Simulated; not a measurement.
Crystal: YTe.

```
Te Y
1.0
     4.10909    0.00000    0.00000
    -2.05455    3.55858    0.00000
     0.00000    0.00000    4.06167
Te Y
1 1
Direct
  0.33333 0.66667 0.50000
  0.00000 0.00000 0.00000
```

The cell comes from a database or a generator and needn't be the stable form of this composition.

- Program: an electronic-structure code
- Task: relaxation of cell and atoms
- Functional: LDA
- Potentials or basis: all-electron LAPW, scalar-relativistic
- Basis error allowed: 0.001 eV/atom
- k mesh: 8 × 8 × 7
- Occupations: fermi-dirac, width 0.05 eV
- Spin: no spin polarisation

At the start: volume 29.70 Å³/atom.

Problem. Where does the relaxation end?

Solution. Over 5 steps the energy falls by 31.0 meV/atom and the volume is 27.65 Å³/atom (-6.9 %); space group P-6m2 (No. 187, to 0.05 Å).

The path:
```csv
step,energy change (eV),largest force (eV/Å),volume (Å³)
1,0.0000,0.0000,59.39
2,-0.0204,0.0000,52.25
3,-0.0613,0.0000,55.65
4,-0.0619,0.0000,55.31
5,-0.0619,0.0000,55.31
```

Final structure:
```cif
data_structure
_symmetry_space_group_name_H-M 'P 1'
_symmetry_Int_Tables_number 1
_cell_length_a 4.0189
_cell_length_b 4.0189
_cell_length_c 3.9542
_cell_angle_alpha 90.000
_cell_angle_beta 90.000
_cell_angle_gamma 120.000
_cell_volume 55.31
loop_
_atom_site_label
_atom_site_type_symbol
_atom_site_fract_x
_atom_site_fract_y
_atom_site_fract_z
_atom_site_occupancy
Te1 Te 0.33333 0.66667 0.50000 1
Y1 Y 0.00000 0.00000 0.00000 1
```

The LDA cell relaxation behind this (2 atoms in its input) took 64 s (wall time) on one thread of Arm Neoverse V1, with a peak memory of 0.32 GiB. Command: `dft run input.yaml --threads 1 --pin off --max-ram 3072MiB --backend cpu --events-out ev --progress --plain --runs-dir out`. The host was shared with other jobs. The program was a development build.
